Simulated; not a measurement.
# Ga2AsP (R3m): notebook

Runs on Ga2AsP. Level: PBEsol. Tasks: single point, equation of state.

Everything below comes from runs of the program. Logs are shortened: lines on timing, memory, paths and dates and some standing lists are left out, and cuts for length are marked.

## Step 1: The structure

The structure is trigonal, space group R3m (No. 160). The conventional cell has a = 3.930 Å, b = 3.930 Å, c = 19.252 Å, α = 90.00°, β = 90.00°, γ = 120.00°. Around As (site symmetry 3m) lie 4 Ga at 2.42 to 2.45 Å. Ga (site symmetry 3m) has 1 P at 2.36 Å and 3 As at 2.42 Å as nearest neighbours. Around Ga (site symmetry 3m) lie 3 P at 2.39 Å and 1 As at 2.45 Å. P (site symmetry 3m) is surrounded by 4 Ga at 2.36 to 2.39 Å.

The cell comes from a database or a generator and needn't be the stable form of this composition.

## Step 2: Single point, PBEsol, 20.17 Å³/atom (volume scaled by 0.94)

Input file input.yaml:

```yaml
crystal:
  lattice:
    - [1.9249939076, 1.1113957507, 6.286263525]
    - [-1.9249939076, 1.1113957507, 6.286263525]
    - [0.0, -2.2227915014, 6.286263525]
  atoms:
    - { symbol: As, position: [0.87506653, 0.87506653, 0.87506653] }
    - { symbol: Ga, position: [0.49750896, 0.49750896, 0.49750896] }
    - { symbol: Ga, position: [0.0024443, 0.0024443, 0.0024443] }
    - { symbol: P, position: [0.37498022, 0.37498022, 0.37498022] }
hamiltonian:
  xc: pbesol
  pseudopotentials: { kind: paw }
kpoints:
  mp_grid: { grid: [8, 8, 8] }
scf:
  occupations: { method: fermi_dirac, width: 0.05 }
output:
  forces: true
  stress: true
  eigenvalues: true
  write_density: true
  write_potential: true
  elf: true
  volumetric_format: npy
```

Potentials or basis: built-in PAW.

The run is started by

```
> dft run input.yaml --threads 2 --pin off --max-ram 5632MiB --backend cpu --events-out ev --progress --plain --runs-dir out
```

Log:

```text
Warning: RAYON_NUM_THREADS=2 ignored (pool sized by the plan → 2); use --threads N
basis.fft_grid_basis auto: the FFT boxes are laid along the combinations [[1, -1, 0], [0, 1, 0], [0, -1, 1]] of the cell's own vectors, 3.850, 6.668 and 3.850 Å long. The dense box has 27×45×27 points. Along the cell's own vectors, as sized, it would have 45×45×45, 2.78 times as many. Of the 6 symmetry operations that the crystal satisfies within crystal.symmetry.tolerance (time reversal apart; of a slab, those that keep its plane) the dense box along the cell's own vectors carries 6, and the one as laid loses 4 of those. basis.fft_grid_basis: typed keeps the cell's own vectors: state it where this run's energies or levels are differenced outside the engine with another run's, or held beside a run that keeps those vectors. Those combinations have planes normal to reciprocal vector 3, as the cell's own vectors have. Each planar average written beside output.write_density, output.write_potential has a row for each plane of the box: 27. The volumetric files lie along those combinations, not along the cell's own vectors: a cube or XSF file states them, and fields.json those of NumPy files.
Engine: dft, aarch64-unknown-linux-gnu
Pseudopotentials: kind: paw
Pseudopotential: As, paw, valence charge 15, recommended cutoff 420 eV (normal), As.paw
Pseudopotential: Ga, paw, valence charge 13, recommended cutoff 420 eV (normal), Ga.paw
Pseudopotential: P, paw, valence charge 5, recommended cutoff 420 eV (normal), P.paw
Functional definition: PBEsol
  exchange = pbesol_x
  correlation = pbesol_c
Crystal: 4 atoms, lattice volume = 80.694 Å³
Basis set: ecut = 420 eV, 1545 PW (Γ), FFT grids on a1−a2, a2, −a2+a3, exchange–correlation on 54×90×54 points (8 copies of the dense FFT grid, shifted against one another)
Bands: 28, of which v1, the nominal top of the filled ones, is band 23 counted from 1 (22 counted from 0)
Symmetry: 6 space group operations
Space group: R3m (ITA 160), of the structure as read, at distance tolerance 4.3e-5 Å
k-points: 65 of 512 (time reversal used)
Non-local potential: As, projectors of the file, l = 0: 2, l = 1: 2, l = 2: 3, l = 3: 1
Non-local potential: Ga, projectors of the file, l = 0: 2, l = 1: 2, l = 2: 3, l = 3: 1
Non-local potential: P, projectors of the file, l = 0: 2, l = 1: 2, l = 2: 2
PAW form: soft (Blöchl's): semilocal exchange-correlation on the pseudo side does not see the compensation charge
PAW frozen core: As, regenerated for the run's functional, and the local potential with it (the file was generated under x = pbe(κ = 0.804, μ = 0.2195149727645171), c = pbe(β = 0.06672455060314922))
PAW frozen core: Ga, regenerated for the run's functional, and the local potential with it (the file was generated under x = pbe(κ = 0.804, μ = 0.2195149727645171), c = pbe(β = 0.06672455060314922))
PAW frozen core: P, regenerated for the run's functional, and the local potential with it (the file was generated under x = pbe(κ = 0.804, μ = 0.2195149727645171), c = pbe(β = 0.06672455060314922))
PAW one-centre angular grid: As, 590 points (default); XC on 64 Gauss nodes
PAW one-centre angular grid: Ga, 590 points (default); XC on 64 Gauss nodes
PAW one-centre angular grid: P, 110 points (default); XC on 64 Gauss nodes
Initial density: superposition of atomic densities (neutral atoms: chi_scale 0, normalization atom), corrected by the library's trained network
Initial wavefunctions: pseudopotential atomic-orbital guess
Functional: x = pbesol(κ = 0.804, μ = 0.12345679012345678), c = pbesol(β = 0.046)
SCF iter   1: F=—  HF=-13040.816692 eV  |F-HF|=—  |Δ(HF+E_count)|=         —  Δρ=4.06e-3  dr2=2.30e-2  ethr=1.77e-3  ⟨swp⟩=6.9  Hψ=8369  notcnv=0
preconditioner: auto → Resta (q_TF=auto, 2.484 Å⁻¹)  ε∞=4.0  [insulator: Δε(μ)=1.165 eV  Ē_g=14.430 eV  σ=0.050 eV  W_gap=1.00  n_scr=22 (ndim 8)  ℏωp=24.8 eV  f_vac=0.031  D(μ)=0.00/eV (n_scr^D=0)  ε∞_Penn≈4.0]
SCF iter   2: F=—  HF=-13040.807358 eV  |F-HF|=—  |Δ(HF+E_count)|=   9.33e-3  Δρ=2.10e-3  dr2=4.73e-3  ethr=5.00e-5  ⟨swp⟩=2.0  Hψ=2814  notcnv=0  defer=5
SCF iter   3: F=—  HF=-13040.806613 eV  |F-HF|=—  |Δ(HF+E_count)|=   7.45e-4  Δρ=7.98e-4  dr2=4.99e-4  ethr=1.03e-5  ⟨swp⟩=2.0  Hψ=2943  notcnv=0  defer=5
SCF iter   4: F=—  HF=-13040.806369 eV  |F-HF|=—  |Δ(HF+E_count)|=   2.44e-4  Δρ=3.22e-4  dr2=1.43e-4  ethr=1.08e-6  ⟨swp⟩=2.0  Hψ=2953  notcnv=0  defer=6
SCF iter   5: F=—  HF=-13040.806401 eV  |F-HF|=—  |Δ(HF+E_count)|=   3.19e-5  Δρ=1.15e-4  dr2=1.57e-5  ethr=3.11e-7  ⟨swp⟩=2.5  Hψ=2541  notcnv=0  defer=6
SCF iter   6: F=—  HF=-13040.806416 eV  |F-HF|=—  |Δ(HF+E_count)|=   1.50e-5  Δρ=2.39e-5  dr2=4.06e-7  ethr=3.42e-8  ⟨swp⟩=2.9  Hψ=3252  notcnv=0  defer=6
SCF iter   7: F=—  HF=-13040.806417 eV  |F-HF|=—  |Δ(HF+E_count)|=   5.94e-7  Δρ=8.45e-6  dr2=5.46e-8  ethr=2.17e-10  ⟨swp⟩=13.6  Hψ=16036  notcnv=0
SCF iter   8: F=-13040.806417 eV  HF=-13040.806417 eV  |F-HF|=3.12e-9  |Δ(HF+E_count)|=   3.93e-8  Δρ=2.55e-6  dr2=3.46e-9  ethr=1.19e-10  ⟨swp⟩=8.5  Hψ=12656  notcnv=0
SCF 1 converged in 8 iterations: F = -13040.806417 eV  dr2 = 3.46e-9
SCF converged after 8 iterations
Free energy (F): -13040.806417 eV
Harris-Foulkes:  -13040.806417 eV  (|F-HF|=3.12e-9)
Internal energy: -13040.806416 eV  (E = F + TS)
E sigma→0 (E₀):  -13040.806417 eV
Entropy (-TS):   -0.000000 eV (-0.000 meV/atom)
Fermi energy:    9.021778 eV
--- Per-component energies (eV) ---
  E_band       = -347.781687
  E_kinetic    = 409.078421
  E_local      = -6264.209077  (includes V_loc(G=0)·N_el)
  E_nonlocal   = 217.659145
  E_hartree    = 3073.344303
  E_xc         = -278.846876
  E_vxc        = -258.959355  (∫ρ·V_xc dr)
  E_paw        = -6245.661779  (= ΣΔE_a)
  E_vpaw       = -598.039831  (= ΣTr[D̂ρ^β])
  E_aug_tail   = -0.000237  (compensation charges beyond the density's cutoff)
  E_ewald      = -3954.908796
  E_core_change = 2.738480  (= ΣΔE_core)
  E_smearing   = -0.000000  (= −TS)
  E_closure    = -0.000000  (closes the sum)
  Σ components = -13040.806417   (vs F -13040.806417, Δ=0.00e0)
--- Forces (eV/Å), atoms counted from 1 ---
  atom   1  As    -0.00000000    -0.00000000     0.07503502
  atom   2  Ga    -0.00000000     0.00000000    -0.02709896
  atom   3  Ga    -0.00000000     0.00000000     0.02779977
  atom   4  P      0.00000000     0.00000000    -0.07573578
  max |Σ_I F_I| component: 4.35e-8 eV/Å
--- Stress (GPa, compression-positive) ---
        4.904388       0.000000       0.000000
        0.000000       4.904388       0.000000
        0.000000       0.000000       4.988257
  P = ⅓ Tr σ = 4.9323 GPa (49.323 kbar)
--- Band table (eV; the first three rows and the last of 65) ---
  k-point 0: bands = ["-26.6832", "-26.6799", "-26.6799", "-26.6672", "-26.6672", "-6.5668", "-6.4843", "-6.4843", "-6.4067", "-6.3990", "-6.3990", "-6.3443", "-6.3443", "-6.2591", "-6.2591", "-4.7393", "-2.5905", "1.3252", "7.0490", "7.0490", "8.3413", "8.4442", "8.4442", "9.7116", "9.9482", "12.0487", "12.0487", "12.1578"]
  k-point 1: bands = ["-26.6830", "-26.6800", "-26.6797", "-26.6673", "-26.6671", "-6.5670", "-6.4933", "-6.4783", "-6.4060", "-6.4018", "-6.3968", "-6.3494", "-6.3397", "-6.2628", "-6.2591", "-4.5455", "-2.4638", "1.4556", "5.8624", "6.8180", "6.8794", "7.9882", "7.9969", "10.6603", "10.9957", "11.8702", "12.6099", "12.6737"]
  k-point 2: bands = ["-26.6826", "-26.6801", "-26.6794", "-26.6674", "-26.6666", "-6.5725", "-6.5121", "-6.4647", "-6.4123", "-6.4051", "-6.3911", "-6.3496", "-6.3291", "-6.2710", "-6.2578", "-3.9941", "-2.1363", "1.6999", "4.3284", "4.8648", "6.3698", "7.1137", "7.1970", "10.7389", "11.2716", "12.1133", "13.7620", "13.8664"]
  k-point 64: bands = ["-26.6832", "-26.6799", "-26.6799", "-26.6672", "-26.6672", "-6.5528", "-6.4820", "-6.4820", "-6.4325", "-6.3936", "-6.3936", "-6.3511", "-6.3511", "-6.2602", "-6.2602", "-4.0760", "-3.7734", "4.0349", "4.3333", "7.3138", "7.3138", "7.9314", "7.9314", "10.0392", "10.5247", "12.7484", "12.7484", "13.2938"]
```

It took 15 s on 2 threads of Arm Neoverse V1, shared host; peak memory 0.41 GiB.

What came out:

```yaml
Free_energy: -13040.8064 eV
Pressure: 4.9 GPa
Largest_force: 0.076 eV/Å
Band_gap_on_the_k_mesh: 1.20 eV, indirect (least direct gap 1.27 eV)
```

Caveat: the PAW data sets come from PBE, with cores solved anew for the run's functional, which leaves a small shift of forces and pressure.

## Step 3: Single point, PBEsol, 20.60 Å³/atom (volume scaled by 0.96)

Edit input.yaml of step 2 so:

```diff
@@ -2,5 +2,5 @@
   lattice:
-    - [1.9249939076, 1.1113957507, 6.286263525]
-    - [-1.9249939076, 1.1113957507, 6.286263525]
-    - [0.0, -2.2227915014, 6.286263525]
+    - [1.9385506494, 1.1192227392, 6.3305344451]
+    - [-1.9385506494, 1.1192227392, 6.3305344451]
+    - [0.0, -2.2384454784, 6.3305344451]
   atoms:
@@ -21,5 +21 @@
   eigenvalues: true
-  write_density: true
-  write_potential: true
-  elf: true
-  volumetric_format: npy
```

Potentials or basis: built-in PAW.

The run is started by

```
> dft run input.yaml --threads 2 --pin off --max-ram 5632MiB --backend cpu --events-out ev --progress --plain --runs-dir out
```

Run time: 8.6 s. Hardware: 2 threads of Arm Neoverse V1, shared host; peak memory 0.41 GiB.

It converged, with:

```yaml
Free_energy: -13040.8484 eV
Pressure: 2.9 GPa
Largest_force: 0.057 eV/Å
Band_gap_on_the_k_mesh: 1.18 eV, direct
```

Caveat: the PAW data sets come from PBE, with cores solved anew for the run's functional, which leaves a small shift of forces and pressure.

## Step 4: Single point, PBEsol, 21.03 Å³/atom (volume scaled by 0.98)

Edit input.yaml of step 3 so:

```diff
@@ -2,5 +2,5 @@
   lattice:
-    - [1.9385506494, 1.1192227392, 6.3305344451]
-    - [-1.9385506494, 1.1192227392, 6.3305344451]
-    - [0.0, -2.2384454784, 6.3305344451]
+    - [1.9519203867, 1.1269417607, 6.374194683]
+    - [-1.9519203867, 1.1269417607, 6.374194683]
+    - [0.0, -2.2538835213, 6.374194683]
   atoms:
@@ -21 +21,5 @@
   eigenvalues: true
+  write_density: true
+  write_potential: true
+  elf: true
+  volumetric_format: npy
```

The run is started by

```
> dft run input.yaml --threads 2 --pin off --max-ram 5632MiB --backend cpu --events-out ev --progress --plain --runs-dir out
```

It took 13 s on 2 threads of Arm Neoverse V1, shared host; peak memory 0.42 GiB.

Results (log left out):

| Property | Result |
| --- | --- |
| Free energy | -13040.8704 eV |
| Pressure | 1.2 GPa |
| Largest force | 0.039 eV/Å |
| Band gap on the k mesh | 1.06 eV, direct |

Caveat: the PAW data sets come from PBE, with cores solved anew for the run's functional, which leaves a small shift of forces and pressure.

## Step 5: Single point, PBEsol, 21.46 Å³/atom

Edit input.yaml of step 4 so:

```diff
@@ -2,5 +2,5 @@
   lattice:
-    - [1.9519203867, 1.1269417607, 6.374194683]
-    - [-1.9519203867, 1.1269417607, 6.374194683]
-    - [0.0, -2.2538835213, 6.374194683]
+    - [1.965109438, 1.134556463, 6.4172648725]
+    - [-1.965109438, 1.134556463, 6.4172648725]
+    - [0.0, -2.269112926, 6.4172648725]
   atoms:
@@ -21,5 +21 @@
   eigenvalues: true
-  write_density: true
-  write_potential: true
-  elf: true
-  volumetric_format: npy
```

The run is started by

```
> dft run input.yaml --threads 2 --pin off --max-ram 5632MiB --backend cpu --events-out ev --progress --plain --runs-dir out
```

Wall time 10 s (2 threads of Arm Neoverse V1, shared host); peak memory 0.41 GiB.

Results (log left out):

- Free energy: -13040.8743 eV
- Pressure: -0.4 GPa
- Largest force: 0.023 eV/Å
- Band gap on the k mesh: 0.93 eV, direct

Caveat: the PAW data sets come from PBE, with cores solved anew for the run's functional, which leaves a small shift of forces and pressure.

## Step 6: Single point, PBEsol, 21.89 Å³/atom (volume scaled by 1.02)

Edit input.yaml of step 5 so:

```diff
@@ -2,5 +2,5 @@
   lattice:
-    - [1.965109438, 1.134556463, 6.4172648725]
-    - [-1.965109438, 1.134556463, 6.4172648725]
-    - [0.0, -2.269112926, 6.4172648725]
+    - [1.9781237871, 1.1420703009, 6.4597645539]
+    - [-1.9781237871, 1.1420703009, 6.4597645539]
+    - [0.0, -2.2841406019, 6.4597645539]
   atoms:
```

Potentials or basis: built-in PAW.

The run is started by

```
> dft run input.yaml --threads 2 --pin off --max-ram 5632MiB --backend cpu --events-out ev --progress --plain --runs-dir out
```

Wall time 10 s (2 threads of Arm Neoverse V1, shared host); peak memory 0.41 GiB.

Results (log left out):

| Property | Result |
| --- | --- |
| Free energy | -13040.8622 eV |
| Pressure | -1.8 GPa |
| Largest force | 0.009 eV/Å |
| Band gap on the k mesh | 0.79 eV, direct |

Caveat: the PAW data sets come from PBE, with cores solved anew for the run's functional, which leaves a small shift of forces and pressure.

## Step 7: Single point, PBEsol, 22.32 Å³/atom (volume scaled by 1.04)

Edit input.yaml of step 6 so:

```diff
@@ -2,5 +2,5 @@
   lattice:
-    - [1.9781237871, 1.1420703009, 6.4597645539]
-    - [-1.9781237871, 1.1420703009, 6.4597645539]
-    - [0.0, -2.2841406019, 6.4597645539]
+    - [1.9909691066, 1.1494865497, 6.5017122524]
+    - [-1.9909691066, 1.1494865497, 6.5017122524]
+    - [0.0, -2.2989730993, 6.5017122524]
   atoms:
```

The run is started by

```
> dft run input.yaml --threads 2 --pin off --max-ram 5632MiB --backend cpu --events-out ev --progress --plain --runs-dir out
```

Run time: 10 s. Hardware: 2 threads of Arm Neoverse V1, shared host; peak memory 0.42 GiB.

The run converged. Its results:

```yaml
Free_energy: -13040.8357 eV
Pressure: -3.1 GPa
Largest_force: 0.006 eV/Å
Band_gap_on_the_k_mesh: 0.65 eV, direct
```

Caveat: the PAW data sets come from PBE, with cores solved anew for the run's functional, which leaves a small shift of forces and pressure.

## Step 8: Single point, PBEsol, 22.75 Å³/atom (volume scaled by 1.06)

Edit input.yaml of step 7 so:

```diff
@@ -2,5 +2,5 @@
   lattice:
-    - [1.9909691066, 1.1494865497, 6.5017122524]
-    - [-1.9909691066, 1.1494865497, 6.5017122524]
-    - [0.0, -2.2989730993, 6.5017122524]
+    - [2.0036507804, 1.1568083174, 6.5431255489]
+    - [-2.0036507804, 1.1568083174, 6.5431255489]
+    - [0.0, -2.3136166349, 6.5431255489]
   atoms:
@@ -21 +21,5 @@
   eigenvalues: true
+  write_density: true
+  write_potential: true
+  elf: true
+  volumetric_format: npy
```

The run is started by

```
> dft run input.yaml --threads 2 --pin off --max-ram 5632MiB --backend cpu --events-out ev --progress --plain --runs-dir out
```

Run time: 14 s. Hardware: 2 threads of Arm Neoverse V1, shared host; peak memory 0.43 GiB.

Results (log left out):

```yaml
Free_energy: -13040.7964 eV
Pressure: -4.2 GPa
Largest_force: 0.019 eV/Å
Band_gap_on_the_k_mesh: 0.51 eV, direct
```

Caveat: the PAW data sets come from PBE, with cores solved anew for the run's functional, which leaves a small shift of forces and pressure.

## Step 9: Equation of state, PBEsol

Potentials or basis: built-in PAW.

No new run: the results of the series are fitted here.

Results:

| Property | Result |
| --- | --- |
| Equilibrium volume | 21.35 Å³/atom |
| Bulk modulus at fixed shape and positions | 77 GPa |
| Pressure derivative of the bulk modulus | 4.6 |

Energy against volume, from the lowest point:
| volume (Å³/atom) | energy (meV/atom) |
| --- | --- |
| 20.174 | 16.97 |
| 20.603 | 6.46 |
| 21.032 | 0.98 |
| 21.461 | 0.00 |
| 21.890 | 3.03 |
| 22.320 | 9.66 |
| 22.749 | 19.48 |

Caveat: the cell was scaled at fixed shape and fractional positions, which overstates the stiffness of a crystal with free parameters, most of all of layers and chains.
